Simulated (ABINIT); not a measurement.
A run of ABINIT 10.8.3 (patched build) is set up as follows.

The input run.abi:

```
# Pseudopotentials
pp_dirpath "./"
pseudos "Ru.GGA_PBE-JTH.xml, Nb.GGA_PBE-JTH.xml"

# Structure
acell 5.6691783739 5.6691783739 6.3872743012
rprim
     1.0000000000     0.0000000000     0.0000000000
     0.0000000000     1.0000000000     0.0000000000
     0.0000000000     0.0000000000     1.0000000000
ntypat 2
znucl 44 41
natom 2
typat 1 2
xred
     0.5000000000     0.5000000000     0.5000000000
     0.0000000000     0.0000000000     0.0000000000

# Plane-wave basis
ecut 517.016339 eV
pawecutdg 38.0

# k points
kptopt 1
ngkpt 9 9 8
nshiftk 1
shiftk 0.0 0.0 0.0

# Exchange and correlation
ixc 7

# Bands and occupations
nband 19
occopt 3
tsmear 0.05 eV

# SCF cycle
nstep 100
tolvrs 1.0e-9

# Output
iomode 3
prtwf 0
prtden 0
prteig 0
prtebands 0
```

Potentials or basis: JTH PAW PBE v2.0.

Launch:

```console
$ abinit run.abi > log 2>&1
```

Question: Estimate the band gap on the k mesh.

Answer: None (metal or under the smearing width).

Question: What does it give for the pressure?

Answer: -0.2 GPa.

Stress tensor (GPa, compression positive):
```
 0.39  0.00  0.00
 0.00  0.39  0.00
 0.00  0.00 -1.37
```

Caveat: the PAW data sets were made with another functional, which shifts forces and pressure a little.

The LDA single point behind this (2 atoms in its input) took 36 s on one thread of Arm Neoverse V1. The host was shared with other jobs, which can slow a run.
